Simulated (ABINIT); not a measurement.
The system is AgI.

```xyz
2
Lattice="0.0000 3.0845 3.0845 3.0845 0.0000 3.0845 3.0845 3.0845 0.0000" Properties=species:S:1:pos:R:3 pbc="T T T"
I     3.0845    3.0845    3.0845
Ag    0.0000    0.0000    0.0000
```

Measurements of this composition are mostly on another form, of space group No. 229.

Base run:

* Program: ABINIT 10.8.3 (patched build)
* Functional: PBEsol
* Potentials or basis: PseudoDojo NC SR PBEsol v0.4.1 standard
* Cutoff: 1116 eV
* k mesh: 8 × 8 × 8
* Occupations: fermi-dirac, width 0.05 eV
* Spin: no spin polarisation

Its results: band gap on the k mesh 0.63 eV, indirect (least direct gap 2.12 eV); pressure -3.2 GPa.

Question: The run is repeated on the same cell with these changes: functional from PBEsol to r2SCAN; potentials or basis from PseudoDojo NC SR PBEsol v0.4.1 standard to JTH PAW PBE v2.0; cutoff from 1116 eV to 544 eV; valence electrons from 26 to 18. What comes out?

Answer: Band gap on the k mesh 1.17 eV, indirect (least direct gap 2.92 eV); pressure -0.8 GPa.

Caveats: spin-orbit coupling is left out, which moves the levels of the heavy elements; the PAW data sets were made with another functional, which shifts forces and pressure a little (some runs).

Wall-clock times with 2 atoms in the input: r2SCAN band structure, 71 s; PBEsol band structure, 79 s. They ran on 4 MPI ranks of Intel Xeon Platinum 8259CL (Skylake/Cascade Lake). Launch command: `mpirun --bind-to none -np 4 abinit run.abi > log 2>&1`. This isn't a like-for-like benchmark. The hosts were shared, so the times are rough.
